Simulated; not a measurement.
## RbH under pressure: fit and missing row

RbH, Fm-3m, a = 6.044 Å. The program: PBE, PAW, 420 eV, Γ-centred 8×8×8 mesh on 2 atoms, Gaussian smearing 0.02 eV; no spin polarisation. Cell and atoms are relaxed at each pressure, and no other structure is tried, so the rows at high pressure may lie past a change of phase.

| V (Å³/atom) | P (GPa) |
| --- | --- |
| ? | 60.00 |
| 13.701 | 29.96 |
| 16.704 | 14.97 |
| 19.395 | 7.98 |
| 23.040 | 2.97 |
| 27.604 | 0.04 |

Problem. Take V0 = 27.604 Å³/atom, count pressures from its P0 = 0.04 GPa, fit the third-order Birch–Murnaghan form to the other rows, and predict the missing volume.

Solution. With the Eulerian strain f = ½[(V0/V)^(2/3) − 1] and y = (P − P0)/[3f(1 + 2f)^(5/2)], the form is the line y = B0 + 1.5 B0 (B0′ − 4) f. Rows (f, y): 0.29760, 10.43; 0.19888, 10.83; 0.13264, 11.08; 0.06402, 11.29. Means f = 0.1733, y = 10.907; Σ(Δf)² = 0.02970, ΣΔfΔy = -0.1101; the slope is their ratio. y = 11.55 − 3.709 f GPa, so B0 = 11.6 GPa and B0′ = 4 + 2 × (-3.709)/(3 × 11.55) = 3.79. P = 60.00 GPa is met at f = 0.42774 (y = 9.964), so V = V0 (1 + 2f)^(−3/2) = 10.922 Å³/atom. The run gave 10.902 Å³/atom, so the fit is 0.020 Å³/atom too high, 0.12 % of the span of the series, against an rms of 0.008 Å³/atom on the fitted rows. The row lies outside the fitted range. The row closest to V0 fixes y poorly, since a few hundredths of a GPa are divided by a small f; without it the line misses by less than half as much. The nearest row lies 17 % from V0, so B0 and B0′ are extrapolations to f = 0.

The mesh isn't the same in all rows (8×8×8, 10×10×10).

Timing: 12 of the runs behind this (inputs of 2 atoms) took 0.75 to 2.9 s of wall time each (median 1.3 s), on 1 to 2 threads of Arm Neoverse V2 (where recorded). Of these: PBE cell relaxation, 1.8 s on 2 threads. Launch command of the longest: `dft run input.yaml --threads 1 --pin off --max-ram 1331MiB --backend cpu --events-out ev --progress --plain --runs-dir out`. Some hosts were shared, so the times are rough. The program was a development build.
